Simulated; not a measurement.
Wanted: the native input for a run.

```yaml
Task: electrostatic potential
Functional: PBEsol
Potentials_or_basis: built-in PAW
Cutoff: "420 eV (not typed: the program's choice for these potentials)"
k_mesh: 7 × 7 × 4
Occupations: fermi-dirac, width 0.02 eV
Spin: no spin polarisation
```

Crystal: MgTe.

```
Te Mg
1.0
     4.52000    0.00000    0.00000
    -2.26000    3.91443    0.00000
     0.00000    0.00000    7.33000
Te Mg
2 2
Cartesian
  2.2600 1.3048 6.4870
  0.0000 2.6096 2.8220
  2.2600 1.3048 3.6650
  0.0000 2.6096 0.0000
```

These files were run (other wordings do the same):

input.yaml

```yaml
crystal:
  lattice:
    - [4.52, 0.0, 0.0]
    - [-2.26, 3.9144348251, 0.0]
    - [0.0, 0.0, 7.33]
  atoms:
    - { symbol: Te, position: [0.6666666667, 0.3333333333, 0.885] }
    - { symbol: Te, position: [0.3333333333, 0.6666666667, 0.385] }
    - { symbol: Mg, position: [0.6666666667, 0.3333333333, 0.5] }
    - { symbol: Mg, position: [0.3333333333, 0.6666666667, 0.0] }
hamiltonian:
  xc: pbesol
  pseudopotentials: { kind: paw }
kpoints:
  mp_grid: { grid: [7, 7, 4] }
scf:
  occupations: { method: fermi_dirac, width: 0.02 }
output:
  forces: true
  stress: true
  eigenvalues: true
  write_density: true
  write_potential: true
  elf: true
  volumetric_format: npy
```

Potentials or basis: built-in PAW.

Run with:

```sh
$ dft run input.yaml --threads 2 --pin off --max-ram 5632MiB --backend cpu --events-out ev --progress --plain --runs-dir out
```

It gave:

The pressure is 1.2 GPa, the largest force is 0.225 eV/Å and the band gap on the k mesh is 2.43 eV, direct.

Caveat: odd divisions of the mesh miss points on the zone boundary, where band edges often lie, so the gap on the mesh can be too wide; spin-orbit coupling is left out, which moves the levels of the heavy elements; the PAW data sets come from PBE, with cores solved anew for the run's functional, which leaves a small shift of forces and pressure.

It took 7.4 s on 2 threads of Arm Neoverse V1 (shared host), peak memory 0.38 GiB.
